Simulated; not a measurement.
## Elastic constants of SrTiO3 (Pm-3m), step by step

```
CELL_PARAMETERS angstrom
3.90685 0.00000 0.00000
0.00000 3.90685 0.00000
0.00000 0.00000 3.90685
ATOMIC_POSITIONS crystal
Sr 0.50000 0.50000 0.50000
Ti 0.00000 0.00000 0.00000
O 0.50000 0.00000 0.00000
O 0.00000 0.50000 0.00000
O 0.00000 0.00000 0.50000
```

The conventional cell has a = 3.907 Å, b = 3.907 Å, c = 3.907 Å, α = 90.00°, β = 90.00°, γ = 90.00°. Around Sr (atom 1) lie 12 O at 2.76 Å. Around Ti (atom 2) lie 6 O at 1.95 Å. O (atom 3) has 2 Ti at 1.95 Å as nearest neighbours.

Unless marked otherwise, the numbers come from r²SCAN, all-electron LAPW, scalar-relativistic. k mesh 6×6×6, strains of ±0.005, fixed occupations, basis error target 0.5 meV/atom. The cell was relaxed by PAW under this functional.

The cell is cubic and carries a residual pressure of -0.05 GPa at this level. Each strain component that symmetry leaves independent is applied at ±0.005, the ions relax wherever a strain frees them, and the stress (tension positive, GPa) is read. Shears are engineering strains, γ = 2ε.

| strain | size | σxx | σyy | σzz | σyz | σxz | σxy |
| --- | --- | --- | --- | --- | --- | --- | --- |
| xx | -0.005 | -1.7532 | -0.4938 | -0.4938 | 0.0000 | 0.0000 | 0.0000 |
| xx | +0.005 | 1.7634 | 0.5829 | 0.5829 | 0.0000 | 0.0000 | 0.0000 |
| yz | -0.005 | 0.0497 | 0.0488 | 0.0488 | -0.6121 | 0.0000 | 0.0000 |
| yz | +0.005 | 0.0497 | 0.0488 | 0.0488 | 0.6121 | 0.0000 | 0.0000 |

A central difference gives one constant, for example C11 ≈ (1.7634 − (-1.7532))/(0.01) = 351.7 GPa; the program then imposes the crystal's symmetry on the whole matrix.

Task: What are the independent elastic constants?

Result: C11 = 351.7, C12 = 107.7, C44 = 122.4 GPa.

Task: Do they meet the Born conditions?

Result: C11 − C12 = 244.0, C11 + 2C12 = 567.0 and C44 = 122.4 GPa must all be positive, so the crystal is elastically stable; that says nothing yet of its phonons.

Task: What moduli does a random aggregate of grains have?

Result: B = (C11 + 2C12)/3 = 189.0 GPa. G_V = (C11 − C12 + 3C44)/5 = 122.2 and G_R = 5(C11 − C12)C44/(4C44 + 3(C11 − C12)) = 122.2, so G_H = 122.2 GPa. Then E = 9BG/(3B + G) = 301.7 GPa, ν = (3B − 2G)/(6B + 2G) = 0.234 and B/G = 1.55, on the brittle side of Pugh's 1.75 (a rule of thumb, made for metals; it doesn't predict ductility here).

Task: With the density of 5.109 g/cm³, how fast does sound travel, and what Debye temperature follows?

Result: 

```csv
direction,slow (m/s),middle (m/s),fast (m/s)
[100],4895,4895,8296
[110],4886,4895,8301
[111],4889,4889,8303
```

The mean of v⁻³ over directions and branches gives v_m = 5420 m/s and θ_D = (ħ/k_B) v_m (6π²n)^(1/3) = 706 K, n being atoms per volume. Young's modulus spans 301 to 302 GPa over directions, and the universal anisotropy index is 0.00.

Task: How far do the constants move if PAW replaces LAPW in the same cell?

Result: 

```csv
constant,LAPW (GPa),PAW (GPa),difference
C11,351.7,352.7,1.0
C12,107.7,107.8,0.1
C44,122.4,122.2,-0.2
```

Task: How do the constants change if the ions are clamped to the homogeneous strain?

Result: None moves by more than 0.3 GPa: by symmetry a homogeneous strain puts no force on these sites.

Caveats: cubic perovskites of this kind tilt or polarise below some temperature, which these cells can't show; the frozen-core PAW files of the compared runs were fitted under PBE, their cores solved anew for this functional.

Run times: 3 timed runs behind this (r2SCAN elastic-constant; inputs of 5 atoms) needed 27 s to 3.8 min of wall time each, on 2 threads of Arm Neoverse V1. Launch command: `dft run input.yaml --threads 2 --pin off --max-ram 6144MiB --backend cpu --events-out ev --progress --plain --runs-dir out`. The hosts were shared, and the program was a development build.
